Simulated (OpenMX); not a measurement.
## AlP under changes of volume

One of the cells (20.246 Å³/atom); the others are scaled copies at fixed shape and fractional positions:

```xyz
2
Lattice="0.0000 2.7255 2.7255 2.7255 0.0000 2.7255 2.7255 2.7255 0.0000" Properties=species:S:1:pos:R:3 pbc="T T T"
P     4.0882    4.0882    4.0882
Al    0.0000    0.0000    0.0000
```

* Program: OpenMX 3.8.5
* Functional: PBE
* Potentials or basis: OpenMX 2013 PBE set, P7.0-s2p2d1, Al7.0-s2p1d1, fixed grid of 32 × 32 × 32 points
* k mesh: 9 × 9 × 9
* Occupations: fermi-dirac, width 0.05 eV
* Spin: no spin polarisation

```tsv
volume (Å³/atom)	energy over the lowest point (meV/atom)	gap on the mesh (eV)
19.031	72.39	1.63
19.436	47.32	1.69
19.841	28.14	1.73
20.246	?	?
20.651	5.18	1.83
21.056	0.56	1.87
21.461	0.00	1.91
```

Q: What does the run at 20.246 Å³/atom give?

A: Energy over the lowest point 14.25 meV/atom; gap on the mesh 1.78 eV.

Worked out: A Birch-Murnaghan fit of order 3 (a polynomial in V^(-2/3)) to the other rows has its minimum at 21.32 Å³/atom with B0 = V·E''(V) = 79 GPa and B' = 3.7. It gives 14.23 meV/atom at 20.246 Å³/atom, against the run's 14.25. A straight line through the other rows of the gap, of slope 2.32 eV per unit of ln V, gives 1.78 eV, against the run's 1.78.

Energies are extrapolated to zero smearing.

Caveats: an odd mesh through Γ misses points on the zone boundary, where band edges often lie; the basis of atomic orbitals isn't converged, which shifts pressures, moduli and gaps.

Run times: 7 timed runs behind this (PBE single point; inputs of 2 atoms) took 23 to 24 s of wall time each (median 24 s), on one thread of Arm Neoverse V2. Launch command: `openmx AlP.dat -nt 1 > AlP.std`. The hosts were shared with other jobs, which can slow a run.
